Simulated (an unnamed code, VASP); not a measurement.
**Two plane-wave programs on CoO**

The input INCAR:

```
PREC     = Accurate       # precision mode
ENCUT    = 520            # plane-wave cutoff, eV
EDIFF    = 1E-7           # SCF threshold, eV
ISMEAR   = 0              # smearing method
SIGMA    = 0.05           # smearing width, eV
LREAL    = False          # projectors in reciprocal space
LASPH    = True           # aspherical terms in the spheres
NELM     = 80             # most SCF steps
ALGO     = Normal         # electronic algorithm
ISIF     = 2              # what is computed and relaxed
LWAVE    = False          # write WAVECAR
LCHARG   = False          # write CHGCAR
GGA      = PE             # functional
NBANDS   = 14             # bands
```

KPOINTS

```
Automatic mesh
0
Gamma
  14 14 14
```

Contents of POSCAR:

```
CoO
1.0
    0.0000000000      2.0579406233      2.0579406233
    2.0579406233      0.0000000000      2.0579406233
    2.0579406233      2.0579406233      0.0000000000
Co O
1 1
Direct
    0.0000000000      0.0000000000      0.0000000000
    0.5000000000      0.5000000000      0.5000000000
```

Input for the unnamed code:

```yaml
crystal:
  lattice:
    - [0.0, 2.0579406233, 2.0579406233]
    - [2.0579406233, 0.0, 2.0579406233]
    - [2.0579406233, 2.0579406233, 0.0]
  atoms:
    - { symbol: Co, position: [0.0, 0.0, 0.0] }
    - { symbol: O, position: [0.5, 0.5, 0.5] }
basis:
  ecutwfc: 420
  ecutrho_ratio: 4
kpoints:
  mp_grid: { grid: [14, 14, 14] }
hamiltonian:
  xc: pbe
scf:
  occupations: { method: gaussian, width: 0.05 }
output:
  forces: true
  stress: true
  eigenvalues: true
```

Alike in both runs: task single point; functional PBE; k mesh 14 × 14 × 14; occupations gaussian, width 0.05 eV; no spin polarisation.

|  | VASP | unnamed code |
| --- | --- | --- |
| version | VASP 6.6.1 | unnamed code |
| potentials or method | VASP PAW PBE potentials, release 64 (Co, O) | scalar-relativistic, plane waves, PAW |
| plane-wave cutoff (eV) | 520 | 420 |
| valence electrons in the cell | 15 | 23 |

|  | VASP | unnamed code | unnamed code less VASP |
| --- | --- | --- | --- |
| gap on the k mesh at the Fermi level (eV) | none | none | - |
| pressure (GPa) | -2.2 | -2.2 | 0.00 |

A gap of «none» marks a metal or a gap that the smearing closes. With one functional, cell and mesh, what is left measures potentials, basis and numerics. The two sets of potentials don't hold the same shells in valence.

Caveats: an odd number of electrons without spin polarisation forces a metal; a magnetic or distorted state may lie lower; the run has no spin polarisation; semilocal functionals often make such compounds metallic where correlation or magnetic order opens a gap, which also shifts bond lengths. Spin polarisation is off, so any magnetic state and its effect on volume and gap are missing.

How long it took:

- unnamed code: 1.7 s of wall time on 1 thread of an Intel Xeon Platinum 8259CL (Skylake/Cascade Lake), started by `dft run input.yaml --threads 1 --pin off --max-ram 2560MiB --backend cpu --events-out ev --progress --plain --runs-dir out`.

Each time is that of a single run on a host shared with other jobs, which can slow it. A run may also have computed things that aren't shown. The unnamed code was a development build. These times show the scale of the cost.
